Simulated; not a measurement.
Runs of the program on Y. It takes space group P6_3/mmc (No. 194, hexagonal). The conventional cell has a = 3.647 Å, b = 3.647 Å, c = 5.731 Å, α = 90.00°, β = 90.00°, γ = 120.00°. Y (site symmetry -6m2) has 12 Y at 3.56 to 3.65 Å as nearest neighbours.

```csv
level,potentials or basis,cutoff (eV),pressure (GPa)
PBEsol,"all-electron LAPW, non-relativistic",134,(a)
r2SCAN,"all-electron LAPW, scalar-relativistic",133,0.7
PBEsol,"all-electron LAPW, inner shells corrected to Dirac's equation",133,-2.0
PBE,"all-electron LAPW, scalar-relativistic",133,-0.1
PBEsol,"all-electron LAPW, scalar-relativistic",133,-2.0
```

Alike in all rows: task band structure; no spin polarisation; cell as given; k mesh 8 × 8 × 5; smearing fermi-dirac 0.05 eV; basis error allowed 0.001 eV/atom.

**Question.** Estimate the missing entries.

**Answer.** (a) -2.1.

Caveats: relativity is left out, which matters for the heavier elements (some runs).

Not every run made on this cell is shown here.

Timing: 5 timed runs behind this (inputs of 2 atoms) needed 7.2 to 37 s of wall time each (median 9 s), on one thread of Arm Neoverse V2 or Intel Xeon at 2.5 GHz (Skylake/Cascade Lake). The hosts were shared with other jobs. The program was a development build.
